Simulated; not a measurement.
YSn3 under strains and displacements

Method: DFT PBEsol, scalar-relativistic, plane waves, PAW.

Cutoff 420 eV; k points 12×12×12 on the computed 4-atom cell (Γ-centred); Gaussian smearing, width 0.10 eV; no spin polarisation.

Reference cell:

```yaml
crystal:
  lattice:
    - [-2.21782, 2.21782, 5.32585]
    - [2.21782, -2.21782, 5.32585]
    - [2.21782, 2.21782, -5.32585]
  atoms:
    - { symbol: Y, position: [0.00000, 0.00000, 0.00000] }
    - { symbol: Sn, position: [0.50000, 0.50000, 0.00000] }
    - { symbol: Sn, position: [0.25000, 0.75000, 0.50000] }
    - { symbol: Sn, position: [0.75000, 0.25000, 0.50000] }
```

Each variant moves atoms of this cell by the vectors given, if any (Å), and then applies a symmetric strain (tensor components, Cartesian axes). The reference cell isn't relaxed at this level. Energies are per atom at zero smearing, counted from the lowest variant. Pressure is positive in compression.

1. strain (xx yy zz yz xz xy, %) -0.41 -0.41 -9.41 0.00 0.00 0.00
2. strain (xx yy zz yz xz xy, %) 3.69 3.69 6.69 -1.30 1.30 1.08; moves: Y1 (0.058, 0.058, 0.000); Sn2 (-0.028, -0.028, 0.000); Sn3 (0.020, 0.020, 0.000); Sn4 (-0.051, -0.051, 0.000)
3. strain (xx yy zz yz xz xy, %) 1.91 1.91 3.40 0.00 0.00 0.00
4. strain (xx yy zz yz xz xy, %) -5.29 6.63 0.79 0.00 0.00 0.40; moves: Sn3 (0.000, 0.000, 0.141); Sn4 (0.000, 0.000, -0.141)

```json
{"result": "A", "ΔE (meV/atom)": "27.0", "P (GPa)": "-5.19", "largest force (eV/Å)": "0.00"}
{"result": "B", "ΔE (meV/atom)": "0.0", "P (GPa)": "-2.71", "largest force (eV/Å)": "0.21"}
{"result": "C", "ΔE (meV/atom)": "110.2", "P (GPa)": "-7.03", "largest force (eV/Å)": "0.39"}
{"result": "D", "ΔE (meV/atom)": "3.1", "P (GPa)": "4.82", "largest force (eV/Å)": "0.00"}
```

Problem. Which variant gave which result?

Solution. A is 3, B is 4, C is 2, D is 1. The pressure falls as the cell grows: from the smallest volume to the largest the variants are 1, 4, 3, 2.

Timing: 4 timed runs behind this (PBEsol single point; inputs of 4 atoms) took 9.8 to 48 s of wall time each, on one thread (processor not recorded). The program was a development build.
